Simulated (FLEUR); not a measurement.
Runs of FLEUR MaX-R8.1 (later development tree) on NiRh. The structure is trigonal, space group R-3m (No. 166). The conventional cell has a = 2.628 Å, b = 2.628 Å, c = 12.335 Å, α = 90.00°, β = 90.00°, γ = 120.00°. Rh (site symmetry -3m) is surrounded by 6 Ni at 2.56 Å and 6 Rh at 2.63 Å. Ni (site symmetry -3m) has 6 Rh at 2.56 Å and 6 Ni at 2.63 Å as nearest neighbours. The cell comes from a database or a generator and needn't be the stable form of this composition.

```csv
cell,gap on the mesh (eV),moment (μB)
"R-3m, 12.3 Å³/atom",none,0.99
"R-3m, 10.45 Å³/atom",none,0.00
"R-3m, 11.07 Å³/atom",none,0.00
"R-3m, 9.84 Å³/atom",none,0.00
"R-3m, 12.91 Å³/atom",none,(a)
```

Alike in all rows: task single point; level PBEsol; potentials or basis all-electron, FLAPW; spin collinear, ferromagnetic start; k mesh 12 × 12 × 12; smearing fermi-dirac 0.05 eV; kmax 5.19 1/bohr.

Problem. Estimate the missing entries.

Solution. (a) 1.21.

A k mesh can miss the band edges, and the runs leave out spin-orbit coupling on Rh.

A gap of «none» marks a metal or a gap under the smearing width.

Run times: 5 timed runs behind this (PBEsol single point; inputs of 2 atoms) needed 7.5 to 14 min of wall time each (median 11 min), on one thread of Intel Xeon 6975P-C (Granite Rapids). Launch command: `inpgen -f crystal.txt -profile fastHighL; fleur_MPI`. The hosts were shared with other jobs, which can slow a run.
